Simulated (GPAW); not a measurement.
La:

```
CELL_PARAMETERS angstrom
3.75000 0.00000 0.00000
-1.87500 3.24760 0.00000
0.00000 0.00000 6.07000
ATOMIC_POSITIONS crystal
La 0.66667 0.33333 0.75000
La 0.33333 0.66667 0.25000
```

This isn't the form of La at room conditions, which is double hcp.

* Program: GPAW 26.7.0
* Task: relaxation of cell and atoms
* Functional: r2SCAN
* Dispersion: D4
* Potentials or basis: GPAW PAW data sets (gpaw-data 1.2.1)
* Cutoff: 800 eV
* Basis: pw
* k mesh: 6 × 6 × 3
* Occupations: fermi-dirac, width 0.05 eV
* Spin: no spin polarisation

At the start: pressure 0.2 GPa; volume 36.96 Å³/atom.

**Question.** Where does the relaxation end?

**Answer.** Over 6 steps the energy falls by 6.8 meV/atom and the volume is 37.55 Å³/atom (+1.6 %); space group P6_3/mmc (No. 194, to 0.05 Å).

Step by step:
```csv
step,energy change (eV),largest force (eV/Å),pressure (GPa),volume (Å³)
1,0.0000,0.0001,0.21,73.92
2,-0.0010,0.0001,0.19,74.00
3,-0.0128,0.0000,-0.16,75.32
4,-0.0135,0.0000,-0.21,75.49
5,-0.0135,0.0002,-0.17,75.35
6,-0.0136,0.0000,-0.08,75.10
```

Final structure:
```xyz
2
Lattice="3.8287 0.0000 0.0000 -1.9143 3.3157 0.0000 0.0000 0.0000 5.9158" Properties=species:S:1:pos:R:3 pbc="T T T"
La    1.9143    1.1052    4.4368
La    0.0000    2.2105    1.4790
```

Caveat: one-centre terms of the f shell are cut off; the real-space grid changes only in steps as the cell moves; the PAW data sets were made with another functional, which shifts forces and pressure a little; pairwise dispersion overbinds metals, which lowers pressure and volume.

Time and hardware: the r2SCAN+D4 cell relaxation behind this (2 atoms in its input) needed 4.4 min of wall time on one thread of AMD EPYC 9R45 (Zen 5). The host was shared, so the time is rough.
